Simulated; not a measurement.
## All-electron card of YZn

```
Y Zn
1.0
     3.56237    0.00000    0.00000
     0.00000    3.56237    0.00000
     0.00000    0.00000    3.56237
Y Zn
1 1
Direct
  0.00000 0.00000 0.00000
  0.50000 0.50000 0.50000
```

Atom numbers follow the list: Y1, Zn2.

Conventional cell: a = 3.562 Å, b = 3.562 Å, c = 3.562 Å, α = 90.00°, β = 90.00°, γ = 90.00°. Around Y (atom 1) lie 8 Zn at 3.09 Å. Around Zn (atom 2) lie 8 Y at 3.09 Å.

The cell is the one relaxed in the Materials Project (mp-2516), not relaxed further here; entries there can be hypothetical.

Spin polarisation is left out, and whether a magnetic state lies lower isn't shown here.

Methods: DFT, PBEsol, all-electron LAPW, scalar-relativistic; DFT, PBEsol, PAW with the program's default frozen-core files, scalar-relativistic.

For LAPW: a Γ-centred 10×10×10 k mesh, Fermi–Dirac smearing of 0.05 eV, basis error target 0.5 meV/atom, no spin polarisation. PAW takes a cutoff of 420 eV at this cell (files made with PBE, cores remade for this functional). The runs share mesh, smearing and spin set-up. Values come from LAPW unless marked.

```json
{
 "Pressure at this cell": "-2.16 GPa",
 "Band gap": "none: with an odd electron count and no spin polarisation the bands can't all be full, a metal in this set-up (spin order or a larger cell could open a gap)",
 "Density of states at the Fermi level (0.2 eV bin)": "2.68 states/eV per cell",
 "Löwdin charges (with 0.48 e of the cell spilling out of the atomic basis, so their sizes and signs hang on that basis)": "Y1 -0.48, Zn2 0.96 e",
 "Bader charges (from the PAW run)": "Y1 +1.29, Zn2 -1.29 e",
 "Volume per atom": "152.5 bohr³"
}
```

Run times: of two timed runs behind this (inputs of 2 atoms), the shorter needed 21 s of wall time and the longer 42 s, on one thread of Arm Neoverse N1. Launch command: `dft run input.yaml --threads 1 --pin off --max-ram 2048MiB --backend cpu --events-out ev --progress --plain --runs-dir out`. The hosts were shared, so the times are rough. The program was a development build.
